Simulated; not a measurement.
# CsI (Fm-3m): settings compared

The runs below take CsI through equation of state, band structure, with PBEsol+D4, PBE.

All numbers are computed with an electronic-structure code; they aren't measurements. Logs are shortened: lines on timing, memory, paths and dates and some standing lists are left out, and cuts for length are marked.

## Step 1: Starting point

It takes space group Fm-3m (No. 225, cubic). Conventional cell: a = 7.810 Å, b = 7.810 Å, c = 7.810 Å, α = 90.00°, β = 90.00°, γ = 90.00°. Cs (site symmetry m-3m) has 6 I at 3.91 Å as nearest neighbours. Around I (site symmetry m-3m) lie 6 Cs at 3.91 Å.

The cell comes from a database or a generator and needn't be the stable form of this composition.

## Step 2: Equation of state, PBEsol+D4, collinear spin, ferromagnetic start

run.py

```python
import json

import ase.io
import numpy as np
from ase.calculators.calculator import CalculationFailed, Calculator
from ase.stress import full_3x3_to_voigt_6_stress
from ase.units import GPa
from ase.eos import EquationOfState

import dft as az

class DftCalculator(Calculator):
    implemented_properties = ["energy", "free_energy", "forces", "stress", "magmom"]

    def calculate(self, atoms, properties, system_changes):
        super().calculate(atoms, properties, system_changes)
        structure = atoms.copy()
        structure.set_constraint()
        structure.set_momenta(None)
        structure.set_masses(None)
        outcome = (
            az.Crystal.from_ase(structure)
            .calculation()
            .basis(xc_grid=2)
            .kpoints(6, 6, 6)
            .functional("pbesol", dispersion="d4")
            .pseudopotentials(kind="nc")
            .spin("collinear")
            .scf(tolerance=2e-10)
            .occupations(method="gaussian", width=0.02)
            .forces()
            .stress()
            .run(threads=2)
        )
        if not outcome.report["converged"]:
            raise CalculationFailed("SCF not converged")
        report = outcome.report
        self.results = {
            "free_energy": report["lagrangian_ev"],
            "energy": report["lagrangian_ev"],
            "forces": np.array(report["forces_ev_ang"]),
            "stress": -GPa * full_3x3_to_voigt_6_stress(report["stress_gpa"]),
            "magmom": report["magnetization_mub"],
        }

np.set_printoptions(precision=5, suppress=True, linewidth=110)
atoms = ase.io.read("CsI.cif")
atoms.info.pop("occupancy", None)
atoms.set_initial_magnetic_moments([0.5, 0.0])
atoms.calc = DftCalculator()
cell = atoms.cell.copy()
volumes, energies = [], []
for x in (0.94, 0.96, 0.98, 1.0, 1.02, 1.04, 1.06):
    atoms.set_cell(cell * x ** (1 / 3), scale_atoms=True)
    volumes.append(atoms.get_volume() / len(atoms))
    energies.append(atoms.get_potential_energy() / len(atoms))
    print(f"x {x:.2f}  V = {volumes[-1]:.4f} A^3/atom  E = {energies[-1]:.6f} eV/atom  P = {-atoms.get_stress()[:3].mean() / GPa:.3f} GPa")
v0, e0, b0 = EquationOfState(volumes, energies, eos="birchmurnaghan").fit()
print(f"V0 = {v0:.4f} A^3/atom, E0 = {e0:.6f} eV/atom, B0 = {b0 / GPa:.2f} GPa")
```

CsI.cif

```cif
data_CsI
_cell_length_a 5.52261887
_cell_length_b 5.52261887
_cell_length_c 5.52261887
_cell_angle_alpha 60.00000000
_cell_angle_beta 60.00000000
_cell_angle_gamma 60.00000000
_space_group_name_H-M_alt 'P1'
_space_group_name_Hall 'P 1'
_space_group_IT_number 1
loop_
_space_group_symop_operation_xyz
'x,y,z'
loop_
_atom_site_label
_atom_site_type_symbol
_atom_site_symmetry_multiplicity
_atom_site_Wyckoff_symbol
_atom_site_fract_x
_atom_site_fract_y
_atom_site_fract_z
_atom_site_occupancy
Cs1 Cs 1 a 0.0000000000 0.0000000000 0.0000000000 1
I1 I 1 a 0.5000000000 0.5000000000 0.5000000000 1
```

Potentials or basis: NC or PseudoDojo by element.

The run is started by

```sh
$ python run.py
```

Standard output:

```text
DeckWarning: basis.ecutwfc = 952.398519 eV, auto-derived from the records' recommended cutoffs: set by I (normal level)
PlacementWarning: RAYON_NUM_THREADS=2 ignored (pool sized by the plan → 2); use plan(threads=…)
RunWarning: the starting moments were not kept: the SCF closed with an absolute magnetisation of 2.5e-6 μB, where they sum to 0.5 μB in size (1 site). That is at most 0.1 of that sum. Measured as dr2_m measures the in/out step, that magnetisation stands 4.4e-13 eV from none, at or under the dr2_threshold of 2.0e-10 eV: it is no larger than a step whose dr2_m would equal this threshold. The system may hold no moment; this SCF sho [...]
x 0.94  V = 55.9781 A^3/atom  E = -495.842154 eV/atom  P = -0.386 GPa
RunWarning: the starting moments were not kept: the SCF closed with an absolute magnetisation of 3.1e-7 μB, where they sum to 0.5 μB in size (1 site). That is at most 0.1 of that sum. Measured as dr2_m measures the in/out step, that magnetisation stands 6.7e-15 eV from none, at or under the dr2_threshold of 2.0e-10 eV: it is no larger than a step whose dr2_m would equal this threshold. The system may hold no moment; this SCF sho [...]
x 0.96  V = 57.1691 A^3/atom  E = -495.838598 eV/atom  P = -0.567 GPa
RunWarning: the starting moments were not kept: the SCF closed with an absolute magnetisation of 3.3e-6 μB, where they sum to 0.5 μB in size (1 site). That is at most 0.1 of that sum. Measured as dr2_m measures the in/out step, that magnetisation stands 7.2e-13 eV from none, at or under the dr2_threshold of 2.0e-10 eV: it is no larger than a step whose dr2_m would equal this threshold. The system may hold no moment; this SCF sho [...]
x 0.98  V = 58.3601 A^3/atom  E = -495.833785 eV/atom  P = -0.724 GPa
RunWarning: the starting moments were not kept: the SCF closed with an absolute magnetisation of 2.6e-6 μB, where they sum to 0.5 μB in size (1 site). That is at most 0.1 of that sum. Measured as dr2_m measures the in/out step, that magnetisation stands 4.7e-13 eV from none, at or under the dr2_threshold of 2.0e-10 eV: it is no larger than a step whose dr2_m would equal this threshold. The system may hold no moment; this SCF sho [...]
x 1.00  V = 59.5512 A^3/atom  E = -495.827887 eV/atom  P = -0.860 GPa
RunWarning: the starting moments were not kept: the SCF closed with an absolute magnetisation of 3.2e-6 μB, where they sum to 0.5 μB in size (1 site). That is at most 0.1 of that sum. Measured as dr2_m measures the in/out step, that magnetisation stands 6.9e-13 eV from none, at or under the dr2_threshold of 2.0e-10 eV: it is no larger than a step whose dr2_m would equal this threshold. The system may hold no moment; this SCF sho [...]
x 1.02  V = 60.7422 A^3/atom  E = -495.821049 eV/atom  P = -0.977 GPa
RunWarning: the starting moments were not kept: the SCF closed with an absolute magnetisation of 1.2e-6 μB, where they sum to 0.5 μB in size (1 site). That is at most 0.1 of that sum. Measured as dr2_m measures the in/out step, that magnetisation stands 9.6e-14 eV from none, at or under the dr2_threshold of 2.0e-10 eV: it is no larger than a step whose dr2_m would equal this threshold. The system may hold no moment; this SCF sho [...]
x 1.04  V = 61.9332 A^3/atom  E = -495.813401 eV/atom  P = -1.078 GPa
RunWarning: the starting moments were not kept: the SCF closed with an absolute magnetisation of 6.8e-7 μB, where they sum to 0.5 μB in size (1 site). That is at most 0.1 of that sum. Measured as dr2_m measures the in/out step, that magnetisation stands 2.9e-14 eV from none, at or under the dr2_threshold of 2.0e-10 eV: it is no larger than a step whose dr2_m would equal this threshold. The system may hold no moment; this SCF sho [...]
x 1.06  V = 63.1242 A^3/atom  E = -495.805055 eV/atom  P = -1.165 GPa
UserWarning: The minimum volume of your fit is not in your volumes.  You may not have a minimum in your dataset!
V0 = 53.8926 A^3/atom, E0 = -495.844769 eV/atom, B0 = 11.25 GPa
```

Run time: 39 s. Hardware: 2 threads of Arm Neoverse V2, shared host; peak memory 0.74 GiB.

Results:

| Quantity | Value |
| --- | --- |
| Equilibrium volume | 53.89 Å³/atom (rough: see the caveat) |
| Bulk modulus | 11.3 GPa (rough) |

Energy against volume, from the lowest point:
```tsv
volume (Å³/atom)	energy (meV/atom)
55.978	0.00
57.169	3.56
58.360	8.37
59.551	14.27
60.742	21.11
61.933	28.75
63.124	37.10
```

Caveat: the minimum lies near or beyond the end of the volumes run; the starting moments weren't kept. Spin-orbit coupling is left out, which matters for the levels of Cs, I.

## Step 3: Band structure, PBE, spin-orbit coupling, no magnetisation (cell strained at random at fixed volume)

run.py

```python
import json

import ase.io
import numpy as np

import dft as az

atoms = ase.io.read("POSCAR", format="vasp")

calculation = (
    az.Crystal.from_ase(atoms)
    .calculation()
    .kpoints(5, 5, 5)
    .functional("pbe")
    .pseudopotentials(kind="paw_fr")
    .spin("noncollinear", soc=True)
    .scf(extra_bands=6)
    .occupations(method="gaussian", width=0.025)
    .band_structure(path=(((-0.5, -0.5, -0.5), (0.0, 0.0, 0.0), (0.0, 0.5, 0.0)), ((-0.5, 0.0, -0.5), (0.0, 0.0,
        0.0), (0.5, 0.0, 0.0)), ((0.0, -0.5, -0.5), (0.0, 0.0, 0.0), (0.5, 0.5, 0.0)), ((0.0, 0.0, -0.5), (0.0, 0.0,
        0.0))), intervals=14)
    .forces()
    .stress()
    .band_table(publish=True)
)
outcome = calculation.run(threads=2, events_out="events.jsonl")

report = outcome.report
for line in open("events.jsonl"):
    event = json.loads(line)
    if event["event"] == "scf_iter":
        d = event["data"]
        print(f"SCF {d['iter']:3d}  HF = {d['harris_foulkes_ev']:.6f} eV  dr2 = {d['dr2_ev']:.2e} eV")
    elif event["event"] in ("relax_step", "md_step"):
        d = event["data"]
        print(f"{event['event']} {d['step']:3d}  E = {d['lagrangian_ev']:.6f} eV")
np.set_printoptions(precision=5, suppress=True, linewidth=110)
print("converged:", report["converged"], "after", report["n_iterations"], "iterations")
print(f"free energy {report['free_energy_ev']:.6f} eV, Fermi level {report['fermi_energy_ev']:.4f} eV")
for key in ("band_edges_ev", "magnetization_mub", "site_moments_mub", "site_moments_nc_mub", "forces_ev_ang",
                "stress_gpa"):
    if report.get(key) is not None:
        print(key, np.array(report[key]), sep="\n")
```

POSCAR

```
CsI
1.0
    0.0251050000      3.9127660000      3.9521900000
    3.9005220000      0.0134410000      3.9638530000
    3.8768890000      3.9007960000      0.0370740000
Cs I
1 1
Direct
    0.0000000000      0.0000000000      0.0000000000
    0.5000000000      0.5000000000      0.5000000000
```

Potentials or basis: built-in PAW.

The run is started by

```sh
$ python run.py
```

Standard output:

```text
DeckWarning: basis.ecutwfc = 420 eV, auto-derived from the records' recommended cutoffs: set by Cs (normal level)
PlacementWarning: RAYON_NUM_THREADS=2 ignored (pool sized by the plan → 2); use plan(threads=…)
SCF   1  HF = -13195.239907 eV  dr2 = 2.86e+00 eV
SCF   2  HF = -13194.209894 eV  dr2 = 3.49e-01 eV
SCF   3  HF = -13194.093268 eV  dr2 = 2.66e-02 eV
SCF   4  HF = -13194.103964 eV  dr2 = 1.72e-03 eV
SCF   5  HF = -13194.105002 eV  dr2 = 2.29e-05 eV
SCF   6  HF = -13194.105025 eV  dr2 = 1.34e-06 eV
SCF   7  HF = -13194.105027 eV  dr2 = 3.36e-08 eV
converged: True after 7 iterations
free energy -13194.105027 eV, Fermi level 3.8908 eV
band_edges_ev
[2.0982  5.68342]
magnetization_mub
0.0
site_moments_nc_mub
[[0. 0. 0.]
 [0. 0. 0.]]
forces_ev_ang
[[0. 0. 0.]
 [0. 0. 0.]]
stress_gpa
[[ 0.29001 -0.00141 -0.0282 ]
 [-0.00141  0.17187 -0.01474]
 [-0.0282  -0.01474 -0.00121]]
```

bands.tsv:

```text
# k_distance	band_0	band_1	band_2	band_3	band_4	band_5	band_6	band_7	band_8	band_9	band_10	band_11	band_12	band_13	band_14	band_15	band_16	band_17	band_18	band_19	band_20	band_21	band_22	band_23	band_24	band_25	band_26	band_27	band_28	band_29	band_30	band_31	sigma_x_0	sigma_x_1	sigma_x_2	sigma_x_3	sigma_x_4	sigma_x_5	sigma_x_6	sigma_x_7	sigma_x_8	sigma_x_9	sigma_x_10	sigma_x_11	sigma_x_12	sigma_x_13	sigma_x_14	sigma_x_15	sigma_x_16	sigma_x_17	sigma_x_18	sigma_x_19	sigma_x_20	sigma_x_21	sigma_x_22	sigma_x_23	sigma_x_24	sigma_x_25	sigma_x_26	sigma_x_27	sigma_x_28	sigma_x_29	sigma_x_30	sigma_x_31	sigma_y_0	sigma_y_1	sigma_y_2	sigma_y_3	sigma_y_4	sigma_y_5	sigma_y_6	sigma_y_7	sigma_y_8	sigma_y_9	sigma_y_10	sigma_y_11	sigma_y_12	sigma_y_13	sigma_y_14	sigma_y_15	sigma_y_16	sigma_y_17	sigma_y_18	sigma_y_19	sigma_y_20	sigma_y_21	sigma_y_22	sigma_y_23	sigma_y_24	sigma_y_25	sigma_y_26	sigma_y_27	sigma_y_28	sigma_y_29	sigma_y_30	sigma_y_31	sigma_z_0	sigma_z_1	sigma_z_2	sigma_z_3	sigma_z_4	sigma_z_5	sigma_z_6	sigma_z_7	sigma_z_8	sigma_z_9	sigma_z_10	sigma_z_11	sigma_z_12	sigma_z_13	sigma_z_14	sigma_z_15	sigma_z_16	sigma_z_17	sigma_z_18	sigma_z_19	sigma_z_20	sigma_z_21	sigma_z_22	sigma_z_23	sigma_z_24	sigma_z_25	sigma_z_26	sigma_z_27	sigma_z_28	sigma_z_29	sigma_z_30	sigma_z_31
# fermi_ev = 3.890809
# lock_threshold_ev = 1e-6
# [-0.5, -0.5, -0.5] at k_distance = 0.000000
[... 115 lines left out ...]
5.000311	-45.626401	-45.626401	-45.625617	-45.625617	-43.914753	-43.914753	-43.914376	-43.914376	-43.913206	-43.913206	-22.023019	-22.023019	-12.284238	-12.284238	-9.974040	-9.974040	-8.355439	-8.355439	-8.351181	-8.351181	-2.877458	-2.877458	-1.957709	-1.957709	-1.880438	-1.880438	2.191452	2.191452	3.552261	3.552261	3.701980	3.701980	0.101301	-0.101301	-0.243292	0.243292	-0.376795	0.376795	-0.003738	0.003738	0.027075	-0.027075	-0.132636	0.132636	-0.200821	0.200821	0.113274	-0.113274	-0.208368	0.208368	0.019037	-0.019037	-0.042028	0.042028	-0.467054	0.467054	-0.480615	0.480615	0.650172	-0.650172	-0.065316	0.065316	-0.190340	0.190340	-0.178239	0.178239	-0.164531	0.164531	-0.123179	0.123179	0.272322	-0.272322	-0.252898	0.252898	0.106799	-0.106799	0.957369	-0.957369	-0.077591	0.077591	-0.355655	0.355655	0.344924	-0.344924	-0.236812	0.236812	0.011353	-0.011353	-0.555161	0.555161	0.684902	-0.684902	0.831026	-0.831026	0.116141	-0.116141	0.102575	-0.102575	-0.260811	0.260811	0.278357	-0.278357	-0.065470	0.065470	-0.117462	0.117462	-0.985394	0.985394	-0.206074	0.206074	0.302543	-0.302543	0.195514	-0.195514	0.413937	-0.413937	0.114487	-0.114487	-0.175955	0.175955	0.516372	-0.516372	-0.322436	0.322436	-0.504550	0.504550	0.929270	-0.929270
5.050386	-45.626401	-45.626401	-45.625617	-45.625617	-43.914753	-43.914753	-43.914376	-43.914376	-43.913208	-43.913208	-22.023626	-22.023626	-12.280928	-12.280928	-9.975800	-9.975800	-8.355330	-8.355330	-8.352158	-8.352158	-2.843307	-2.843307	-1.894201	-1.894201	-1.848371	-1.848371	2.024994	2.024994	3.557158	3.557158	3.623086	3.623086	-0.150969	0.150969	0.214222	-0.214222	-0.671467	0.671467	-0.053628	0.053628	0.291100	-0.291100	0.054729	-0.054729	-0.988374	0.988374	0.250568	-0.250568	-0.353721	0.353721	0.430588	-0.430588	0.008209	-0.008209	0.340844	-0.340844	0.341945	-0.341945	-0.844205	0.844205	0.523261	-0.523261	0.551050	-0.551050	0.112234	-0.112234	0.052384	-0.052384	-0.102814	0.102814	-0.431114	0.431114	-0.094267	0.094267	-0.719611	0.719611	0.008868	-0.008868	0.192437	-0.192437	-0.508477	0.508477	0.124928	-0.124928	-0.330602	0.330602	-0.183542	0.183542	0.383067	-0.383067	0.278774	-0.278774	-0.227130	0.227130	0.199208	-0.199208	0.194138	-0.194138	0.147413	-0.147413	0.229744	-0.229744	0.391844	-0.391844	0.182531	-0.182531	0.692217	-0.692217	-0.150561	0.150561	-0.113005	0.113005	0.709961	-0.709961	-0.014501	0.014501	-0.088704	0.088704	0.348371	-0.348371	-0.548867	0.548867	0.455798	-0.455798	-0.727512	0.727512	0.632608	-0.632608
5.100462	-45.626403	-45.626403	-45.625618	-45.625618	-43.914754	-43.914754	-43.914377	-43.914377	-43.913208	-43.913208	-22.024082	-22.024082	-12.278431	-12.278431	-9.977130	-9.977130	-8.355494	-8.355494	-8.352645	-8.352645	-2.817537	-2.817537	-1.844454	-1.844454	-1.822627	-1.822627	1.898640	1.898640	3.542478	3.542478	3.587485	3.587485	0.173385	-0.173385	0.191604	-0.191604	0.402881	-0.402881	0.008345	-0.008345	-0.017820	0.017820	0.997835	-0.997835	0.208728	-0.208728	-0.116343	0.116343	-0.275496	0.275496	-0.838527	0.838527	0.138000	-0.138000	-0.232415	0.232415	0.134056	-0.134056	-0.898912	0.898912	-0.000875	0.000875	-0.103446	0.103446	-0.064048	0.064048	0.229831	-0.229831	-0.204148	0.204148	0.199244	-0.199244	0.274853	-0.274853	0.035477	-0.035477	0.909100	-0.909100	0.277175	-0.277175	-0.320737	0.320737	0.182591	-0.182591	-0.312130	0.312130	0.346669	-0.346669	-0.112380	0.112380	-0.238268	0.238268	0.445923	-0.445923	0.152090	-0.152090	0.090816	-0.090816	0.396037	-0.396037	0.005706	-0.005706	0.218484	-0.218484	0.139026	-0.139026	0.055382	-0.055382	0.360291	-0.360291	0.142835	-0.142835	0.722293	-0.722293	-0.198764	0.198764	-0.058741	0.058741	0.253411	-0.253411	-0.340143	0.340143	0.366086	-0.366086	0.735112	-0.735112	-0.861668	0.861668
5.150538	-45.626402	-45.626402	-45.625617	-45.625617	-43.914753	-43.914753	-43.914376	-43.914376	-43.913207	-43.913207	-22.024366	-22.024366	-12.276879	-12.276879	-9.977958	-9.977958	-8.355746	-8.355746	-8.352797	-8.352797	-2.801504	-2.801504	-1.816472	-1.816472	-1.802020	-1.802020	1.819555	1.819555	3.513006	3.513006	3.579325	3.579325	0.202442	-0.202442	-0.241536	0.241536	0.437696	-0.437696	0.059810	-0.059810	0.358802	-0.358802	0.189370	-0.189370	0.112257	-0.112257	0.269224	-0.269224	-0.202729	0.202729	0.483677	-0.483677	0.335276	-0.335276	0.338366	-0.338366	0.085161	-0.085161	0.760324	-0.760324	0.096039	-0.096039	-0.252295	0.252295	-0.163594	0.163594	-0.039756	0.039756	0.118375	-0.118375	0.253075	-0.253075	0.000648	-0.000648	0.975737	-0.975737	0.067303	-0.067303	-0.042876	0.042876	-0.248270	0.248270	0.000633	-0.000633	0.065914	-0.065914	0.235198	-0.235198	0.276443	-0.276443	-0.392461	0.392461	0.615555	-0.615555	0.635585	-0.635585	0.008287	-0.008287	-0.346923	0.346923	-0.278055	0.278055	0.125118	-0.125118	0.287196	-0.287196	-0.109896	0.109896	-0.991373	0.991373	-0.191406	0.191406	0.492117	-0.492117	-0.157567	0.157567	-0.011434	0.011434	-0.100262	0.100262	0.604911	-0.604911	0.517400	-0.517400	-0.706379	0.706379	0.376469	-0.376469
5.200613	-45.626402	-45.626402	-45.625616	-45.625616	-43.914753	-43.914753	-43.914376	-43.914376	-43.913207	-43.913207	-22.024462	-22.024462	-12.276352	-12.276352	-9.978239	-9.978239	-8.355856	-8.355856	-8.352823	-8.352823	-2.796063	-2.796063	-1.809089	-1.809089	-1.792611	-1.792611	1.792611	1.792611	3.501847	3.501847	3.573767	3.573767	-0.192000	0.192000	0.051773	-0.051773	-0.162969	0.162969	0.027169	-0.027169	-0.298817	0.298817	0.581073	-0.581073	-0.265219	0.265219	0.018755	-0.018755	-0.123314	0.123314	0.138392	-0.138392	0.284572	-0.284572	-0.071899	0.071899	-0.035181	0.035181	-0.982981	0.982981	0.454542	-0.454542	0.126796	-0.126796	0.171294	-0.171294	0.116396	-0.116396	0.202773	-0.202773	0.272154	-0.272154	-0.272265	0.272265	0.445234	-0.445234	-0.610309	0.610309	0.309269	-0.309269	0.179055	-0.179055	0.088700	-0.088700	-0.186316	0.186316	0.083628	-0.083628	0.116251	-0.116251	0.173007	-0.173007	0.637825	-0.637824	0.639588	-0.639588	0.117649	-0.117649	0.302825	-0.302825	-0.171815	0.171815	-0.561705	0.561705	-0.390755	0.390755	0.681264	-0.681264	0.746446	-0.746446	0.123335	-0.123335	0.566985	-0.566985	0.269911	-0.269911	-0.037700	0.037700	0.282062	-0.282062	-0.421024	0.421024	-0.061779	0.061779	0.527721	-0.527721	-0.432931	0.432931
```

engine_input.yaml:

```text
crystal:
  lattice:
    - [0.025105, 3.912766, 3.95219]
    - [3.900522, 0.013441, 3.963853]
    - [3.876889, 3.900796, 0.037074]
  atoms:
    - { symbol: Cs, position: [0.0, 0.0, 0.0] }
    - { symbol: I, position: [0.49999999999999994, 0.5, 0.49999999999999994] }
kpoints:
  mp_grid:
    grid: [5, 5, 5]
  band_path:
    path:
      - [[-0.5, -0.5, -0.5], [0.0, 0.0, 0.0], [0.0, 0.5, 0.0]]
      - [[-0.5, 0.0, -0.5], [0.0, 0.0, 0.0], [0.5, 0.0, 0.0]]
      - [[0.0, -0.5, -0.5], [0.0, 0.0, 0.0], [0.5, 0.5, 0.0]]
      - [[0.0, 0.0, -0.5], [0.0, 0.0, 0.0]]
    npoints: 14
hamiltonian:
  xc: pbe
  pseudopotentials:
    kind: paw_fr
magnetization:
  noncollinear: true
  spin_orbit: true
scf:
  n_extra_bands: 6
  occupations:
    method: gaussian
    width: 0.025
output:
  forces: true
  stress: true
  eigenvalues: true
```

It took 40 s on 2 threads of Arm Neoverse V2, shared host; peak memory 0.9 GiB.

Results:

- Free energy: -13194.1050 eV
- Pressure: 0.2 GPa
- Band gap on the k mesh: 3.59 eV, direct
- Band gap along the path: 3.59 eV, direct

Stress tensor (GPa, compression positive):
```
 0.29  0.00 -0.03
 0.00  0.17 -0.01
-0.03 -0.01  0.00
```

Levels at the corners of the path, in eV from the valence-band top:
```tsv
point	band 23	band 24	band 25	band 26	band 27	band 28	band 29	band 30
X	-0.64	-0.64	-0.36	-0.36	5.53	5.53	5.99	5.99
Γ	-0.02	-0.02	0.00	0.00	3.59	3.59	5.29	5.29
Y	-0.64	-0.64	-0.37	-0.37	5.53	5.53	6.01	6.01
L	-0.33	-0.33	-0.10	-0.10	4.17	4.17	5.56	5.56
Γ	-0.02	-0.02	0.00	0.00	3.59	3.59	5.29	5.29
Z	-0.64	-0.64	-0.37	-0.37	5.53	5.53	6.02	6.02
N	-0.32	-0.32	-0.11	-0.11	4.17	4.17	5.57	5.57
Γ	-0.02	-0.02	0.00	0.00	3.59	3.59	5.29	5.29
M	-0.34	-0.34	-0.09	-0.09	4.18	4.18	5.55	5.55
R	-0.65	-0.65	-0.38	-0.38	5.54	5.54	6.03	6.03
Γ	-0.02	-0.02	0.00	0.00	3.59	3.59	5.29	5.29
```
